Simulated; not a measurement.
A (111) slab of TiSi (Cmmm (No. 65)), 20 planes, outer planes Si (top) and Ti (bottom), with 40 atoms (Ti20Si20) in a surface cell of A = 45.161 Å², as cut from the bulk:

```xyz
40
Lattice="5.5690 0.0000 0.0000 -2.3657 8.1093 0.0000 0.0000 0.0000 27.2995" Properties=species:S:1:pos:R:3 pbc="T T T"
Ti    0.5814    0.9819    7.5000
Ti    3.3660    0.9819    7.5000
Si   -0.6014    3.2429    8.1473
Si    2.1831    3.2429    8.1473
Ti    1.0003    5.5038    8.7947
Ti    3.7848    5.5038    8.7947
Si    2.6020    7.7648    9.4420
Si   -0.1825    7.7648    9.4420
Ti    3.7848    1.9164   10.0894
Ti    1.0003    1.9164   10.0894
Si    2.6020    4.1774   10.7367
Si   -0.1825    4.1774   10.7367
Ti   -1.3654    6.4383   11.3841
Ti    1.4192    6.4383   11.3841
Si    2.6020    0.5900   12.0314
Si    5.3865    0.5900   12.0314
Ti    1.4191    2.8509   12.6787
Ti    4.2037    2.8509   12.6787
Si    0.2363    5.1119   13.3261
Si    3.0208    5.1119   13.3261
Ti    1.8380    7.3728   13.9734
Ti   -0.9465    7.3728   13.9734
Si    0.2363    1.5245   14.6208
Si    3.0208    1.5245   14.6208
Ti   -0.9465    3.7854   15.2681
Ti    1.8380    3.7854   15.2681
Si    3.4397    6.0464   15.9154
Si    0.6552    6.0464   15.9155
Ti    1.8380    0.1980   16.5628
Ti    4.6225    0.1980   16.5628
Si    3.4397    2.4590   17.2101
Si    0.6552    2.4590   17.2101
Ti    2.2569    4.7199   17.8575
Ti   -0.5277    4.7199   17.8575
Si    1.0740    6.9809   18.5048
Si   -1.7105    6.9809   18.5048
Ti    5.0414    1.1325   19.1522
Ti    2.2569    1.1325   19.1522
Si    1.0740    3.3935   19.7995
Si    3.8586    3.3935   19.7995
```

All numbers below come from DFT PBE, scalar-relativistic, plane waves, PAW. Plane waves to 420 eV, a k mesh through Γ of 7×5×1 on the computed 40-atom cell and Gaussian smearing (0.10 eV); no spin polarisation. A dipole correction removes the field between periodic images along c.

Against the same 40 atoms in the bulk, the slab as cut lies 10.400 eV higher and the relaxed slab 9.113 eV higher.

Task: Work out the surface energy before and after relaxation.

Result: The slab has two faces, so γ = (E_slab − N·E_bulk)/(2A), the mean of both. As cut: 10.400/(2 × 45.161) = 0.1151 eV/Å², and 1 eV/Å² = 16.02 J/m², so γ = 1.84 J/m². Relaxed: 9.113/(2 × 45.161) = 0.1009 eV/Å² = 1.62 J/m². Relaxation recovers 12 % of the cost of cutting.

Task: What is the ideal work of this cut, per area?

Result: Griffith's ideal work is 2γ: 3.69 J/m² if the new faces stay rigid, 3.23 J/m² if they relax. One thickness was run, 20 planes, so γ can still shift with it.

Wall-clock times, where recorded: PBE single point (2 runs, 8 to 40 atoms), 7.9 to 78 s each on 4 threads of Intel Xeon 6975P-C (Granite Rapids); PBE cell relaxation (8 atoms), 8.4 min on one thread of Intel Xeon Platinum 8259CL (Skylake/Cascade Lake); PBE relaxation (40 atoms), 13 min on 4 threads of Intel Xeon 6975P-C (Granite Rapids). Launch command of the longest: `dft run input.yaml --threads 4 --pin off --max-ram 10240MiB --backend cpu --events-out ev --progress --plain --runs-dir out`. Each time covers all that its run computed. The hosts were shared with other jobs. The program was a development build.
